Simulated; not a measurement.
ZnS with Fe replacing Zn: what each run costs

ZnS with Fe replacing Zn, cell charge +1. Cell: 48 atoms, space group P3m1, a = 7.624 Å, b = 7.624 Å, c = 18.690 Å, α = 90.00°, β = 90.00°, γ = 120.00°.

All runs are DFT with the program on 4 threads of Arm Neoverse V1 (aarch64; 8 cores open to the job, memory cap 10.0 GiB, no GPU), a shared host.

Task: Rank the runs by wall time, shortest first.
A. single point, PBE, collinear spin, 420 eV, 3×3×1 k-points, smearing 0.01 eV
B. single point at relaxed positions, PBE+U, collinear spin, 420 eV, 3×3×1 k-points, smearing 0.01 eV
C. relaxation of the ions, PBE, collinear spin, 420 eV, 3×3×1 k-points, smearing 0.01 eV

Result: A (2.9 min, 5 GiB), C (6.6 min, 5.6 GiB), B (16 min, 5.3 GiB).
